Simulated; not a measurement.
**NbRh: computed properties**

The calculation used DFT PBEsol, scalar-relativistic, plane waves, PAW.

Settings: cutoff 420 eV, Γ-centred mesh 10×16×10 on the computed 4-atom cell, Gaussian smearing of 0.10 eV; no spin polarisation.

The structure is relaxed at this level of theory with its symmetry kept. Whether it is the stable form of this composition wasn't checked.

The structure is orthorhombic, space group Pmma (No. 51). Conventional cell: a = 4.517 Å, b = 2.803 Å, c = 4.864 Å, α = 90.00°, β = 90.00°, γ = 90.00°. Nb (site symmetry mm2) is surrounded by 8 Rh at 2.72 to 2.84 Å and 4 Nb at 2.80 to 2.95 Å. Rh (site symmetry mm2) has 8 Nb at 2.72 to 2.84 Å and 4 Rh at 2.80 to 2.90 Å as nearest neighbours.

```json
{
 "Volume per atom": "15.40 Å³",
 "Formation energy from the elements' standard states (uncorrected)": "-0.404 eV/atom",
 "Kohn–Sham band gap": "none (metal)",
 "Density of states at the Fermi level": "3.73 states/eV per cell",
 "Löwdin character within 0.5 eV of the Fermi level": "Nb 4d 64 %, Rh 4d 25 %",
 "Bulk modulus": "238 GPa",
 "Its pressure derivative": "4.4",
 "Bader charges (e)": "Nb (2 in the cell) 0.98, Rh (2 in the cell) -0.98"
}
```

Cost: 11 of the runs behind this took 1 s to 2.2 min of wall time each (median 86 s), on 1 to 4 threads of virtual AMD Turin (Zen 5), where recorded. Some hosts were shared with other jobs. The program was a development build.
